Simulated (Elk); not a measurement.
Ag: equation of state with PBEsol

Crystal: Ag.

```
Ag
1.0
     0.00000    2.04275    2.04275
     2.04275    0.00000    2.04275
     2.04275    2.04275    0.00000
Ag
1
Direct
  0.00000 0.00000 0.00000
```

```json
{
  "Program": "Elk 11.2.3 (patched build)",
  "Task": "equation of state",
  "Functional": "PBEsol",
  "Potentials or basis": "APW+lo converged",
  "rgkmax": "10",
  "k mesh": "11 × 11 × 11",
  "Occupations": "fermi-dirac, width 0.05 eV",
  "Spin": "no spin polarisation",
  "Muffin-tin radii": "Ag 2.56 bohr",
  "gmaxvr": "20",
  "lmaxapw": "10",
  "lmaxo": "8",
  "nrmtscf": "1.5",
  "nxlo": "2",
  "lorbcnd": "yes",
  "nempty": "8",
  "epspot": "1e-06",
  "epsengy": "1e-05",
  "maxscl": "120",
  "tforce": "yes"
}
```

```
Equilibrium volume                      : 16.60 Å³/atom
Bulk modulus                            : 120 GPa
Pressure derivative of the bulk modulus : 5.9
```

Energy against volume, from the lowest point:
```csv
volume (Å³/atom),energy (meV/atom)
16.025,7.71
16.366,0.93
16.707,0.00
17.048,4.05
17.389,12.49
17.730,24.66
18.071,40.15
```

All runs of the series together: 71 s on 4 threads of Arm Neoverse V1, on a shared host.
